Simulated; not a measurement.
## ThOs2, a database entry at a rescaled volume

```yaml
crystal:
  lattice:
    - [0.00000, 3.86843, 3.86843]
    - [3.86843, 0.00000, 3.86843]
    - [3.86843, 3.86843, 0.00000]
  atoms:
    - { symbol: Os, position: [0.62500, 0.62500, 0.62500] }
    - { symbol: Os, position: [0.12500, 0.62500, 0.62500] }
    - { symbol: Os, position: [0.62500, 0.62500, 0.12500] }
    - { symbol: Os, position: [0.62500, 0.12500, 0.62500] }
    - { symbol: Th, position: [0.00000, 0.00000, 0.00000] }
    - { symbol: Th, position: [0.25000, 0.25000, 0.25000] }
```

Single point with PBE, no spin polarisation. Cutoff 420 eV, PAW datasets, 8×8×8 Γ-centred k mesh, cold filling (width 0.0712 eV).

**Charges.** Bader charges in e: Th +1.54, Os -0.77. In the mean Th gives up most and Os takes most.
**Formation energy.** -0.23 eV an atom against the elements' usual phases (free molecules for gases, crystals otherwise, with no correction for O₂ or N₂), so it is bound against them; other compounds may still compete. Relaxing would lower it.
**Stress.** The pressure is -1.1 GPa (compression positive), so with the atoms held at these fractions the cell would first shrink.
**Contacts.** Os–Os at 2.74 Å: least valence density 0.44 e/Å³ and ELF 0.38 there. Os–Th at 3.21 Å: least valence density 0.24 e/Å³ and ELF 0.23 there. Th–Th at 3.35 Å: least valence density 0.15 e/Å³ and ELF 0.06 there. Both are smooth PAW fields, read partly inside the augmentation spheres.
**At the Fermi level.** It is a metal, with about 4.9 states/eV a cell as the mean within 0.25 eV of the Fermi level, mostly Os d (68 %) and Th d (18 %).

Origin: a database entry at a rescaled volume.

The run behind this (6 atoms in its input) needed 42 s on one thread (processor not recorded). The program was a development build.
